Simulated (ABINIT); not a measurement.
# CuO (Tenorite) (C2/c) in ABINIT: equation of state

Aim: energy against volume of CuO (Tenorite) in PBEsol, for its equilibrium volume and stiffness.

Program: ABINIT 10.8.3 (patched build). These are calculated values, not measurements. Logs are shortened: lines on timing, memory, paths and dates and some standing lists are left out, and cuts for length are marked. The log counts tension as positive stress, the text compression.

## 1. The crystal as given

Symmetry: C2/c, No. 15, monoclinic system. The conventional cell has a = 4.684 Å, b = 3.423 Å, c = 5.129 Å, α = 90.00°, β = 99.54°, γ = 90.00°. Around Cu (site symmetry -1) lie 4 O at 1.95 to 1.96 Å. Around O (site symmetry 2) lie 4 Cu at 1.95 to 1.96 Å.

## 2. Equation of state, PBEsol

run.abi

```
# Datasets: one volume each
ndtset 7
scalecart1 3*0.9795861087
scalecart2 3*0.9864848297
scalecart3 3*0.9932883884
scalecart4 3*1.0000000000
scalecart5 3*1.0066227096
scalecart6 3*1.0131594038
scalecart7 3*1.0196128224

# Pseudopotentials
pp_dirpath "./"
pseudos "Cu.GGA_PBE-JTH.xml, O.GGA_PBE-JTH.xml"

# Structure
acell 5.4811209356 5.4811209356 9.692027348
rprim
     0.8073996500    -0.5900049196     0.0000000000
     0.8073996500     0.5900049196     0.0000000000
    -0.1657361228     0.0000000000     0.9861701362
ntypat 2
znucl 29 8
natom 4
typat 1 1 2 2
xred
     0.5000000000     0.0000000000     0.5000000000
     0.0000000000     0.5000000000     0.0000000000
     0.4184000000     0.5816000000     0.7500000000
     0.5816000000     0.4184000000     0.2500000000
chkprim 0
chksymtnons 0
tolsym 1.0e-6

# Plane-wave basis
ecut 707.496042 eV
pawecutdg 48.0
pawxcdev 0

# k points
kptopt 1
ngkpt 10 10 5
nshiftk 1
shiftk 0.0 0.0 0.0

# Exchange and correlation
ixc -116133

# Bands and occupations
nband 30
occopt 3
tsmear 0.00183747

# SCF cycle
nstep 100
tolvrs 1.0e-9

# Output
iomode 3
prtwf 0
prtden 0
prteig 0
prtebands 0
enunit 2
```

Potentials or basis: JTH PAW PBE v2.0.

The run is started by

```
$ mpirun --bind-to none -np 4 abinit run.abi > log 2>&1
```

run.abo:

```text
.Version 10.8.3 of ABINIT
 DATASET    1 : space group C2/c (# 15); Bravais mC (1-face-center monocl.)
================================================================================
 Values of the parameters that define the memory need for DATASET  1.
     intxc =       0    ionmov =       0      iscf =      17    lmnmax =      18
     lnmax =       6     mgfft =      45  mpssoang =       3    mqgrid =    3001
     natom =       4  nloc_mem =       2    nspden =       1   nspinor =       1
    nsppol =       1      nsym =       4    n1xccc =       1    ntypat =       2
    occopt =       3   xclevel =       2
       mpw =        1650          nfft =       32805          nkpt =         141
Pmy_natom=         1
 PAW method is used; the additional fine FFT grid is defined by:
   mgfftf=        60    nfftf =     77760
================================================================================
================================================================================
[... 77 lines left out ...]
================================================================================
 Values of the parameters that define the memory need for DATASET  7.
     intxc =       0    ionmov =       0      iscf =      17    lmnmax =      18
     lnmax =       6     mgfft =      48  mpssoang =       3    mqgrid =    3040
     natom =       4  nloc_mem =       2    nspden =       1   nspinor =       1
    nsppol =       1      nsym =       4    n1xccc =       1    ntypat =       2
    occopt =       3   xclevel =       2
       mpw =        1860          nfft =       34992          nkpt =         141
Pmy_natom=         1
 PAW method is used; the additional fine FFT grid is defined by:
   mgfftf=        64    nfftf =     82944
================================================================================
================================================================================

--------------------------------------------------------------------------------
------------- Echo of variables that govern the present computation ------------
--------------------------------------------------------------------------------
 -outvars: echo values of preprocessed input variables --------
            acell      5.4811209356E+00  5.4811209356E+00  9.6920273480E+00 Bohr
              amu      6.35460000E+01  1.59994000E+01
          chkprim           0
      chksymtnons           0
             ecut      2.60000000E+01 Hartree
           enunit           2
                       outvar_i_n : Printing only first  50 k-points.
              ixc     -116133
           jdtset        1    2    3    4    5    6    7
                       outvar_i_n : Printing only first  50 k-points.
         kptrlatt       10    0    0      0   10    0      0    0    5
          kptrlen1     4.74708768E+01
          kptrlen2     4.78051897E+01
          kptrlen3     4.81348911E+01
          kptrlen4     4.84601367E+01
          kptrlen5     4.87810742E+01
          kptrlen6     4.90978432E+01
          kptrlen7     4.94105768E+01
            natom           4
            nband          30
           ndtset           7
            ngfft1         27      27      45
            ngfft2         27      27      45
            ngfft3         27      27      48
            ngfft4         27      27      48
            ngfft5         27      27      48
            ngfft6         27      27      48
            ngfft7         27      27      48
          ngfftdg1         36      36      60
          ngfftdg2         36      36      60
          ngfftdg3         36      36      64
          ngfftdg4         36      36      64
          ngfftdg5         36      36      64
          ngfftdg6         36      36      64
          ngfftdg7         36      36      64
             nkpt         141
            nstep         100
             nsym           4
           ntypat           2
                       prtocc : prtvol=0, do not print more k-points.
           occopt           3
        pawecutdg      4.80000000E+01 Hartree
         pawxcdev           0
           prtden           0
        prtebands           0
           prteig           0
            prtwf           0
            rprim1     7.9091748131E-01 -5.7796062330E-01  0.0000000000E+00
                       7.9091748131E-01  5.7796062330E-01  0.0000000000E+00
                      -1.6235280360E-01  0.0000000000E+00  9.6603856624E-01
[... 13 lines left out ...]
                       8.1802454802E-01  5.9776903258E-01  0.0000000000E+00
                      -1.6791711136E-01  0.0000000000E+00  9.9914754724E-01
            rprim7     8.2323503594E-01 -6.0157658130E-01  0.0000000000E+00
                       8.2323503594E-01  6.0157658130E-01  0.0000000000E+00
                      -1.6898667594E-01  0.0000000000E+00  1.0055117159E+00
          spgroup          15
           tolsym      1.00000000E-06
           tolvrs      1.00000000E-09
           tsmear      1.83747000E-03 Hartree
            typat      1  1  2  2
           useylm           1
                       outvars : Printing only first  50 k-points.
           xangst1     7.3068433428E-01 -8.3818285330E-01  2.4773092976E+00
                       1.1470218636E+00  8.3818285330E-01  0.0000000000E+00
                       1.6695374332E+00  2.7358288332E-01  3.7159639464E+00
                       2.0858749625E+00 -2.7358288332E-01  1.2386546488E+00
           xangst2     7.3583016814E-01 -8.4408574392E-01  2.4947557125E+00
                       1.1550997484E+00  8.4408574392E-01  0.0000000000E+00
                       1.6812951264E+00  2.7550958682E-01  3.7421335687E+00
                       2.1005647067E+00 -2.7550958682E-01  1.2473778562E+00
           xangst3     7.4090501936E-01 -8.4990720892E-01  2.5119614681E+00
                       1.1630662054E+00  8.4990720892E-01  0.0000000000E+00
                       1.6928906317E+00  2.7740971299E-01  3.7679422022E+00
                       2.1150518178E+00 -2.7740971299E-01  1.2559807341E+00
           xangst4     7.4591128620E-01 -8.5564999938E-01  2.5289346956E+00
                       1.1709249992E+00  8.5564999938E-01  0.0000000000E+00
                       1.7043294289E+00  2.7928415980E-01  3.7934020433E+00
                       2.1293431419E+00 -2.7928415980E-01  1.2644673478E+00
           xangst5     7.5085124004E-01 -8.6131672085E-01  2.5456830956E+00
[... 24 lines left out ...]
                       2.2127275625E+00  1.6169441585E+00  0.0000000000E+00
                       3.2207158490E+00  5.2777057332E-01  7.1684909474E+00
                       4.0238753663E+00 -5.2777057332E-01  2.3894969825E+00
            xcart5     1.4189032050E+00 -1.6276527101E+00  4.8106438541E+00
                       2.2273818146E+00  1.6276527101E+00  0.0000000000E+00
                       3.2420457147E+00  5.3126584456E-01  7.2159657812E+00
                       4.0505243243E+00 -5.3126584456E-01  2.4053219271E+00
            xcart6     1.4281171202E+00 -1.6382221796E+00  4.8418826763E+00
                       2.2418457380E+00  1.6382221796E+00  0.0000000000E+00
                       3.2630985493E+00  5.3471571941E-01  7.2628240144E+00
                       4.0768271671E+00 -5.3471571941E-01  2.4209413381E+00
            xcart7     1.4372136529E+00 -1.6486569971E+00  4.8727235248E+00
                       2.2561253952E+00  1.6486569971E+00  0.0000000000E+00
                       3.2838831769E+00  5.3812164384E-01  7.3090852872E+00
                       4.1027949192E+00 -5.3812164384E-01  2.4363617624E+00
             xred      5.0000000000E-01  3.0557075145E-17  5.0000000000E-01
                       3.0108074615E-17  5.0000000000E-01  0.0000000000E+00
                       4.1840000000E-01  5.8160000000E-01  7.5000000000E-01
                       5.8160000000E-01  4.1840000000E-01  2.5000000000E-01
            znucl       29.00000    8.00000

================================================================================

 chkinp: Checking input parameters for consistency, jdtset=   1.

 chkinp: Checking input parameters for consistency, jdtset=   2.
[... 48 lines left out ...]
- pspini: atom type   2  psp file is ./O.GGA_PBE-JTH.xml
 Pseudopotential format is: paw10
 basis_size (lnmax)=  4 (lmn_size=  8), orbitals=   0   0   1   1
 Spheres core radius: rc_sph= 1.41465230
 Shapefunction is SIN type: shapef(r)=[sin(pi*r/rshp)/(pi*r/rshp)]**2
 Radius for shape functions =  1.20231231
 Compensation charge density is not taken into account in XC energy/potential

   4.18034755E+03                                ecore*ucvol(ha*bohr**3)
--------------------------------------------------------------------------------

================================================================================

--- !BeginCycle
iteration_state: {dtset: 1, }
solver: {iscf: 17, nstep: 100, nline: 4, wfoptalg: 10, }
tolerances: {tolvrs: 1.00E-09, }
...
[... 1487 lines left out ...]
-Cartesian components of stress tensor (GPa)         [Pressure= -1.1432E+01 GPa]
- sigma(1 1)=  1.23401677E+01  sigma(3 2)=  0.00000000E+00
- sigma(2 2)=  7.14920073E+00  sigma(3 1)= -6.36997795E-01
- sigma(3 3)=  1.48073390E+01  sigma(2 1)=  0.00000000E+00

== END DATASET(S) ==============================================================
================================================================================

 -outvars: echo values of variables after computation  --------
            acell      5.4811209356E+00  5.4811209356E+00  9.6920273480E+00 Bohr
           etotal1    -4.2782031709E+02
           etotal2    -4.2782185979E+02
           etotal3    -4.2782258110E+02
           etotal4    -4.2782255242E+02
           etotal5    -4.2782186232E+02
           etotal6    -4.2782058317E+02
           etotal7    -4.2781877954E+02
            fcart1    -0.0000000000E+00 -0.0000000000E+00 -0.0000000000E+00
                      -0.0000000000E+00 -0.0000000000E+00 -0.0000000000E+00
                       3.7672844445E-20 -2.4741482265E-03 -1.0914619185E-20
                      -3.7672844445E-20  2.4741482265E-03  1.0914619185E-20
            fcart2     1.0387985204E-19 -2.1684043450E-19  2.1900042856E-20
                       1.0387985204E-19 -2.1684043450E-19  2.1900042856E-20
                       1.4170457203E-19 -3.9875053567E-03  1.8142068595E-20
                      -3.4946427612E-19  3.9875053567E-03 -6.1942154308E-20
            fcart3    -0.0000000000E+00 -0.0000000000E+00 -0.0000000000E+00
                      -0.0000000000E+00 -0.0000000000E+00 -0.0000000000E+00
[... 66 lines left out ...]
                       1.1709249992E+00  8.5564999938E-01  0.0000000000E+00
                       1.7043294289E+00  2.7928415980E-01  3.7934020433E+00
                       2.1293431419E+00 -2.7928415980E-01  1.2644673478E+00
           xangst5     7.5085124004E-01 -8.6131672085E-01  2.5456830956E+00
                       1.1786796955E+00  8.6131672085E-01  0.0000000000E+00
                       1.7156167078E+00  2.8113377768E-01  3.8185246435E+00
                       2.1434451632E+00 -2.8113377768E-01  1.2728415478E+00
           xangst6     7.5572703401E-01 -8.6690984323E-01  2.5622139684E+00
                       1.1863336741E+00  8.6690984323E-01  0.0000000000E+00
                       1.7267573881E+00  2.8295937283E-01  3.8433209526E+00
                       2.1573640282E+00 -2.8295937283E-01  1.2811069842E+00
           xangst7     7.6054071178E-01 -8.7243171086E-01  2.5785342426E+00
                       1.1938901433E+00  8.7243171086E-01  0.0000000000E+00
                       1.7377561393E+00  2.8476171042E-01  3.8678013639E+00
                       2.1711055708E+00 -2.8476171042E-01  1.2892671213E+00
             xred      5.0000000000E-01  3.0557075145E-17  5.0000000000E-01
                       3.0108074615E-17  5.0000000000E-01  0.0000000000E+00
                       4.1840000000E-01  5.8160000000E-01  7.5000000000E-01
                       5.8160000000E-01  4.1840000000E-01  2.5000000000E-01
 Calculation completed.
```

Wall time 15 min (4 MPI ranks of Intel Xeon Platinum 8259CL at 2.50GHz (Skylake/Cascade Lake), shared host); peak memory 0.68 GiB.

What came out:

| Item | Value |
| --- | --- |
| Equilibrium volume | 10.02 Å³/atom |
| Bulk modulus at fixed shape and positions | 187 GPa |
| Pressure derivative of the bulk modulus | 4.7 |

Energy against volume, from the lowest point:
```tsv
volume (Å³/atom)	energy (meV/atom)
9.527	15.40
9.730	4.91
9.932	0.00
10.135	0.20
10.338	4.89
10.540	13.59
10.743	25.86
```

Caveat: pressures at fixed basis lie under the slope of the energies; the cell was scaled at fixed shape and fractional positions, which overstates the stiffness of a crystal with free parameters, most of all of layers and chains; the PAW data sets were made with another functional, which shifts forces and pressure a little; the run has no spin polarisation.
